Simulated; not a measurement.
# MoSe2: the cost of one run

Computed with an electronic-structure code (DFT PBE with spin–orbit coupling, plane waves, PAW, unless a step's input says otherwise).

2 further runs of the same task are left out: 1 that didn't finish, 1 set aside as unsound or not needed. Runs told in other sessions of the task aren't counted.

## Step 1: The system as given

Symmetry: R3m, No. 160, trigonal system. The conventional cell has a = 3.292 Å, b = 3.292 Å, c = 19.393 Å, α = 90.00°, β = 90.00°, γ = 120.00°. Mo (site symmetry 3m) has 6 Se at 2.53 Å in its first shell of neighbours. Se (site symmetry 3m) is surrounded by 3 Mo at 2.53 Å.

Structure file:

```cif
data_structure
_symmetry_space_group_name_H-M 'P 1'
_symmetry_Int_Tables_number 1
_cell_length_a 6.7380
_cell_length_b 6.7380
_cell_length_c 6.7380
_cell_angle_alpha 28.278
_cell_angle_beta 28.278
_cell_angle_gamma 28.278
_cell_volume 60.67
loop_
_atom_site_label
_atom_site_type_symbol
_atom_site_fract_x
_atom_site_fract_y
_atom_site_fract_z
_atom_site_occupancy
Mo1 Mo 0.66684 0.66684 0.66684 1
Se1 Se 0.24727 0.24727 0.24727 1
Se2 Se 0.41966 0.41966 0.41966 1
```

Origin of the cell: volume kept, shape and atoms relaxed. An earlier run on this cell at PBE, without spin–orbit coupling gave 2.76 GPa at 20.222 Å³/atom (12×12×12 mesh), mesh gap 0.89 eV, no moment left.

## Step 2: Spin-orbit coupling: bands, spin texture

input.yaml

```yaml
crystal:
  lattice:
    - [1.6459478239, 0.9502884192, 6.464412367]
    - [-1.6459478239, 0.9502884192, 6.464412367]
    - [0.0, -1.9005768384, 6.464412367]
  atoms:
    - { symbol: Mo, position: [0.6668375762, 0.6668375762, 0.6668375762] }
    - { symbol: Se, position: [0.2472727986, 0.2472727986, 0.2472727986] }
    - { symbol: Se, position: [0.4196562919, 0.4196562919, 0.4196562919] }
basis:
  ecutwfc: 420
  ecutrho_ratio: 4
kpoints:
  mp_grid: { grid: [10, 10, 10] }
  band_path:
    path:
      - [[0.0, 0.0, 0.0], [-0.5, -0.5, -0.5], [-0.5, -0.18107327, -0.81892673]]
      - [[-0.18107327, 0.18107327, -0.5], [0.0, 0.0, -0.5], [0.0, 0.0, 0.0], [0.0, 0.34053663, -0.34053663]]
      - [[-0.34053663, 0.0, -0.65946337], [-0.5, 0.0, -0.5], [0.0, 0.0, 0.0]]
    npoints: 10
hamiltonian:
  xc: pbe
scf:
  occupations: { method: gaussian, width: 0.05 }
output:
  forces: true
  stress: true
  eigenvalues: true
  populations: true
  eigenstates:
    nscf_kmesh: { grid: [14, 14, 14] }
    de_dk: true
    e_range: [-2.5, 3.391766816998]
  write_density: true
  write_potential: true
  elf: true
  volumetric_format: npy
magnetization:
  noncollinear: true
  spin_orbit: true
```

Started as:

```sh
dft run input.yaml --threads 4 --pin off --max-ram 9216MiB --backend cpu --events-out ev --progress --plain --runs-dir out
```

**Question.** How long does this run take on 4 threads of AMD EPYC (Zen 3), shared host, and how much memory does it need?

About 4.2 min, with a peak of 1.5 GiB.
